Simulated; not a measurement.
MoN2:

```xyz
6
Lattice="5.3647 -1.8690 0.0000 5.3647 1.8690 0.0000 -1.5858 0.0000 3.8732" Properties=species:S:1:pos:R:3 pbc="T T T"
Mo    6.1302    0.0000    1.1923
Mo    3.0134    0.0000    2.6809
N     4.9368    0.0000    3.2725
N     4.2068    0.0000    0.6007
N     8.0594    0.0000    2.1556
N     1.0842    0.0000    1.7177
```

The cell comes from a database or a generator and needn't be the stable form of this composition.

| Quantity | Value |
| --- | --- |
| Program | unnamed code |
| Task | relaxation of cell and atoms |
| Functional | PBEsol |
| Potentials or basis | built-in PAW |
| Cutoff | 420 eV (not typed: the program's choice for these potentials) |
| k mesh | 8 × 8 × 7 |
| Occupations | fermi-dirac, width 0.05 eV |
| Spin | no spin polarisation |

At the start: volume 12.95 Å³/atom.

Problem. Where does the relaxation end?

Solution. It ends after 27 steps and the volume is 11.55 Å³/atom (-10.8 %); space group C2/m (No. 12, to 0.05 Å).

Step by step:
```
step  energy change (eV)  largest force (eV/Å)  volume (Å³)
   1              0.0000                0.5515        77.67
   2             -0.1281                0.4382        73.53
   3             -0.1391                0.2855        73.51
   4             -0.1524                0.2374        73.65
   5             -0.1736                0.1438        73.51
   6             -0.1804                0.1004        73.83
   7             -0.1826                0.0187        73.57
   8             -0.1834                0.0589        73.68
   9             -0.1866                0.1106        73.72
  10             -0.1945                0.1774        73.62
  11             -0.2021                0.4031        72.77
  12             -0.2259                0.3443        72.15
  13             -0.2499                0.2056        71.35
  14             -0.2606                0.4795        70.70
  15             -0.2776                0.4353        70.35
  16             -0.3143                0.1673        69.98
  17             -0.3225                0.2358        69.07
  18             -0.3272                0.1020        69.61
  19             -0.3297                0.0078        69.46
  20             -0.3297                0.0025        69.46
  21             -0.3449                0.0049        69.46
  22             -0.3486                0.0346        69.22
  23             -0.3484                0.0198        69.31
  24             -0.3484                0.0035        69.33
  25             -0.3481                0.0035        69.33
  26             -0.3482                0.0018        69.32
  27             -0.3482                0.0018        69.32
```

Final structure:
```
CELL_PARAMETERS angstrom
5.35336 -1.75268 0.67665
5.35336 1.75268 0.67665
-1.09388 0.00000 3.55550
ATOMIC_POSITIONS crystal
Mo 0.62646 0.62646 0.31313
Mo 0.37354 0.37354 0.68687
N 0.55993 0.55993 0.77691
N 0.44007 0.44007 0.22309
N 0.80424 0.80424 0.71074
N 0.19576 0.19576 0.28926
```

Caveat: the plane-wave basis is chosen anew once the cell has moved, so the energies of steps on either side of that aren't comparable; the pressure holds a Pulay correction of +0.5 GPa for the finite cutoff; the PAW data sets come from PBE, with cores solved anew for the run's functional, which leaves a small shift of forces and pressure.

Cost: the PBEsol cell relaxation behind this (6 atoms in its input) took 2 min on 2 threads of AMD EPYC 9R45 (Zen 5), with a peak memory of 0.58 GiB. Command: `dft run input.yaml --threads 2 --pin off --max-ram 5632MiB --backend cpu --events-out ev --progress --plain --runs-dir out`. The host was shared with other jobs. The program was a development build.
